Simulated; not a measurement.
TiMo: equation of state with LDA

The system is TiMo.

```
Mo Ti
1.0
     1.59357   -2.36042    0.00000
     1.59357    2.36042    0.00000
     0.00000    0.00000    4.25072
Mo Ti
1 1
Cartesian
  0.0000 0.0000 0.0000
  1.5936 0.0000 2.1254
```

The cell comes from a database or a generator and needn't be the stable form of this composition.

```
Program             : unnamed code
Task                : equation of state
Functional          : LDA
Potentials or basis : built-in PAW
Cutoff              : 420 eV
Density cutoff      : 1680 eV
k mesh              : 10 × 10 × 6
Occupations         : fermi-dirac, width 0.05 eV
Spin                : no spin polarisation
```

```yaml
Equilibrium_volume: "14.98 Å³/atom (rough: see the caveat)"
Bulk_modulus_at_fixed_shape_and_positions: 199 GPa (rough)
```

Energy against volume, from the lowest point:
```
volume (Å³/atom)  energy (meV/atom)
          15.030               0.00
          15.350               5.32
          15.669              18.18
          15.989              37.84
          16.309              63.64
          16.629              94.97
          16.948             131.29
```

It used 64 s of CPU time on 2 threads of Intel(R) Xeon(R) Processor @ 2.50GHz (Skylake/Cascade Lake) (shared host), which was overloaded at the time.

Caveat: the minimum lies near or beyond the end of the volumes run; the cell was scaled at fixed shape and fractional positions, which overstates the stiffness of a crystal with free parameters, most of all of layers and chains.
